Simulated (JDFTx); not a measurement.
**NbC (Niobocarbide) under changes of volume**

One of the cells (11.158 Å³/atom); the others are scaled copies at fixed shape and fractional positions:

```
Nb C
1.0
     0.00000    2.23455    2.23455
     2.23455    0.00000    2.23455
     2.23455    2.23455    0.00000
Nb C
1 1
Direct
  0.00000 0.00000 0.00000
  0.50000 0.50000 0.50000
```

* Program: JDFTx 1.7.0 (patched build)
* Functional: PBEsol
* Potentials or basis: PseudoDojo-SR-PBEsol-0.4.1-standard
* Cutoff: 1116 eV
* Density cutoff: 8925 eV
* k mesh: 10 × 10 × 10
* Occupations: fermi-dirac, width 0.05 eV
* Spin: no spin polarisation

| volume (Å³/atom) | energy over the lowest point (meV/atom) | pressure (GPa) |
| --- | --- | --- |
| 10.488 | 27.93 | 17.7 |
| 10.711 | 8.72 | 9.8 |
| 10.934 | 0.00 | 2.7 |
| 11.158 | 0.73 | -3.8 |
| 11.381 | 9.94 | -9.5 |
| 11.604 | ? | ? |
| 11.827 | 50.53 | -19.4 |

Q: What does the run at 11.604 Å³/atom give?

A: Energy over the lowest point 26.80 meV/atom; pressure -14.7 GPa.

Worked out: A Birch-Murnaghan fit of order 3 (a polynomial in V^(-2/3)) to the other rows has its minimum at 11.03 Å³/atom with B0 = V·E''(V) = 320 GPa and B' = 4.2. It gives 26.80 meV/atom at 11.604 Å³/atom, against the run's 26.80, and -dE/dV = -14.7 GPa, against -14.7.

Energies are extrapolated to zero smearing.

Run times: 7 timed runs behind this (PBEsol equation of state; inputs of 2 atoms) took 51 to 59 s of wall time each (median 55 s), on one thread of Arm Neoverse V1. Launch command: `jdftx -c 1 -i NbC.in -o NbC.out`. The hosts were shared with other jobs, which can slow a run.
